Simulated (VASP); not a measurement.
# InAs (P6_3mc) in VASP: notebook, part 2 of 2

VASP 6.6.1.

## (4) Single point, LDA

This run uses another cell than the first one, of 27.39 Å³/atom, 0.960 times its volume.

File INCAR:

```
SYSTEM = InAs
  PREC = Accurate
  ENCUT = 520
  EDIFF = 1E-6
  ISMEAR = -1
  SIGMA = 0.05
  LREAL = .False.
  LASPH = .True.
  NELM = 80
  ALGO = Normal
  ISIF = 2
  LWAVE = .False.
  LCHARG = .True.
  GGA = CA
  LELF = .True.
  LVHAR = .True.
  NBANDS = 26
```

File KPOINTS:

```
regular mesh
0
Gamma
  7 7 4
  0 0 0
```

File POSCAR:

```
InAs
1.0
    4.2531303995      0.0000000000      0.0000000000
   -2.1265651998      3.6833189715      0.0000000000
    0.0000000000      0.0000000000      6.9929794359
In As
2 2
Direct
    0.3333333333      0.6666666667      0.0005881400
    0.6666666667      0.3333333333      0.5005881400
    0.3333333333      0.6666666667      0.3749118600
    0.6666666667      0.3333333333      0.8749118600
```

Potentials or basis: VASP PAW LDA potentials, release 64 (In_d, As).

The run is started by

```bash
$ cat potpaw_LDA.64/In_d/POTCAR potpaw_LDA.64/As/POTCAR > POTCAR
$ mpirun -np 1 vasp_std > vasp.out
```

OUTCAR:

```text
SYSTEM = InAs
   PREC = Accurate
   ENCUT = 520
   EDIFF = 1E-6
   ISMEAR = -1
   LREAL = .False.
   LASPH = .True.
   NELM = 80
   ISIF = 2
   GGA = CA

 ion  position               nearest neighbor table
   1  0.333  0.667  0.001-   4 2.61   4 2.61   4 2.61   3 2.62
   2  0.667  0.333  0.501-   3 2.61   3 2.61   3 2.61   4 2.62
   3  0.333  0.667  0.375-   2 2.61   2 2.61   2 2.61   1 2.62
   4  0.667  0.333  0.875-   1 2.61   1 2.61   1 2.61   2 2.62

  LATTYP: Found a hexagonal cell.
 ALAT       =     4.2531303995
 C/A-ratio  =     1.6441958696

  Lattice vectors:

 A1 = (   4.2531303995,   0.0000000000,   0.0000000000)
 A2 = (  -2.1265651998,   3.6833189715,   0.0000000000)
 A3 = (   0.0000000000,   0.0000000000,   6.9929794359)

Analysis of symmetry for initial positions (statically):
=====================================================================
 Subroutine PRICEL returns:
 Original cell was already a primitive cell.

 Routine SETGRP: Setting up the symmetry group for a
 hexagonal supercell.

 Subroutine GETGRP returns: Found 12 space group operations
 (whereof  6 operations were pure point group operations)
 out of a pool of 24 trial point group operations.
[... 168 lines left out ...]

 E-fermi :   4.5049     XC(G=0):  -9.4461

 val. band max:        4.4866131024   @ k =   0.0000   0.0000   0.0000
 cond. band min:       5.0821383211   @ k =   0.0000   0.0000   0.0000
 fundamental gap:      0.5955252187
 Fermi energy:         4.5048789961

 k-point     1 :       0.0000    0.0000    0.0000
  band No.  band energies     occupation
      1     -10.0800      2.00000
      2      -9.9467      2.00000
      3      -9.9416      2.00000
      4      -9.9416      2.00000
      5      -9.9208      2.00000
      6      -9.9208      2.00000
[... 685 lines left out ...]
     25      10.9449      0.00000
     26      10.9449      0.00000

------------------------ aborting loop because EDIFF is reached ----------------------------------------

  FORCE on cell =-STRESS in cart. coord.  units (eV):
  Direction    XX          YY          ZZ          XY          YZ          ZX
  --------------------------------------------------------------------------------------
  -------------------------------------------------------------------------------------
  Total        0.0612402      0.0612402      0.0148381     -0.0000000      0.0000000      0.0000000
  in kB        0.8956464      0.8956464      0.2170096     -0.0000000      0.0000000      0.0000000
  external PRESSURE =       0.6694341 kB  Pullay stress =       0.0000000 kB

 VOLUME and BASIS-vectors are now :
 -----------------------------------------------------------------------------
  energy-cutoff  :      520.00
  volume of cell :      109.55
      direct lattice vectors                 reciprocal lattice vectors
     4.253130399  0.000000000  0.000000000     0.235120936  0.135747136  0.000000000
    -2.126565200  3.683318971  0.000000000     0.000000000  0.271494271  0.000000000
     0.000000000  0.000000000  6.992979436     0.000000000  0.000000000  0.143000564

 POSITION                                       TOTAL-FORCE (eV/Angst)
 -----------------------------------------------------------------------------------
     -0.00000      2.45555      0.00411         0.000000      0.000000      0.009974
      2.12657      1.22777      3.50060        -0.000000     -0.000000      0.009974
     -0.00000      2.45555      2.62175         0.000000      0.000000     -0.009974
      2.12657      1.22777      6.11824         0.000000      0.000000     -0.009974
 -----------------------------------------------------------------------------------
    total drift:                               -0.000000     -0.000000      0.000033

  FREE ENERGIE OF THE ION-ELECTRON SYSTEM (eV)
  ---------------------------------------------------
  free  energy   TOTEN  =       -18.0179913570 eV

  energy  without entropy=      -18.0168603434  energy(sigma->0) =      -18.01742585
```

OSZICAR:

```text
N       E                     dE             d eps       ncg     rms          rms(c)
DAV:   1     0.300974906402E+03    0.30097E+03   -0.16531E+04  1248   0.155E+03
DAV:   2     0.128668870034E+02   -0.28811E+03   -0.27906E+03  1256   0.375E+02
DAV:   3    -0.174045800569E+02   -0.30271E+02   -0.29949E+02  1594   0.136E+02
DAV:   4    -0.186130695621E+02   -0.12085E+01   -0.12052E+01  1478   0.284E+01
DAV:   5    -0.186624576177E+02   -0.49388E-01   -0.49380E-01  1872   0.551E+00    0.689E+00
DAV:   6    -0.180994061724E+02    0.56305E+00   -0.85086E-01  1730   0.130E+01    0.376E+00
DAV:   7    -0.180263548398E+02    0.73051E-01   -0.41427E-01  1910   0.421E+00    0.772E-01
DAV:   8    -0.180186768948E+02    0.76779E-02   -0.46020E-02  1894   0.241E+00    0.486E-01
DAV:   9    -0.180181596017E+02    0.51729E-03   -0.28403E-03  1588   0.455E-01    0.265E-01
DAV:  10    -0.180180073920E+02    0.15221E-03   -0.86304E-04  1758   0.383E-01    0.919E-02
DAV:  11    -0.180179942108E+02    0.13181E-04   -0.28618E-04  1716   0.241E-01    0.287E-02
DAV:  12    -0.180179914016E+02    0.28092E-05   -0.19173E-05  1580   0.314E-02    0.114E-02
DAV:  13    -0.180179913570E+02    0.44616E-07   -0.24809E-06  1110   0.759E-03
   1 F= -.18017991E+02 E0= -.18017426E+02  d E =-.113101E-02
```

stdout:

```text
POSCAR found type information on POSCAR InAs
 POSCAR found :  2 types and       4 ions
 scaLAPACK will be used
 LDA part: xc-table for (Slater(with rela. corr.)+CA(PZ))
 , standard interpolation
 POSCAR, INCAR and KPOINTS ok, starting setup
 FFT: planning ... GRIDC
 FFT: planning ... GRID_SOFT
 FFT: planning ... GRID
 WAVECAR not read
 entering main loop
```

Wall time 42 s (1 thread of Intel Xeon Platinum 8488C (Sapphire Rapids), shared host); peak memory 0.22 GiB.

What came out:

```yaml
Free_energy: -18.0180 eV
Pressure: 0.1 GPa
Largest_force: 0.010 eV/Å
Band_gap_on_the_k_mesh: none (metal or under the smearing width)
```

Forces in eV/Å, atoms in the order of the input:
```
In   0.000  0.000  0.010
In   0.000  0.000  0.010
As   0.000  0.000 -0.010
As   0.000  0.000 -0.010
```

Caveat: this crystal is a semiconductor, whose small gap the functional closes, so the metal is an error of the method.

## (5) The runs side by side

| level | potentials or basis | cell | gap on the mesh (eV) | pressure (GPa) | largest force (eV/Å) |
| --- | --- | --- | --- | --- | --- |
| r2SCAN+D3(BJ) | VASP PAW PBE potentials, release 64 (In_d, As) | P6_3mc, 28.53 Å³/atom | 0.13 | -0.9 | - |
| r2SCAN+D3(BJ) | VASP PAW PBE potentials, release 64 (In_d, As) | P6_3mc, 27.96 Å³/atom | 0.24 | 0.3 | 0.01 |
| LDA | VASP PAW LDA potentials, release 64 (In_d, As) | P6_3mc, 27.39 Å³/atom | none | 0.1 | 0.01 |

Alike in all rows: task single point; no spin polarisation; k mesh 7 × 7 × 4; cutoff (eV) 520; smearing fermi-dirac 0.05 eV.

Caveats: the PAW data sets were made with another functional, which shifts forces and pressure a little (some runs); spin-orbit coupling is left out, which moves the levels of the heavy elements (some runs); this crystal is a semiconductor, whose small gap the functional closes, so the metal is an error of the method (some runs).

Absolute energies hang on the potentials; compare differences alone.
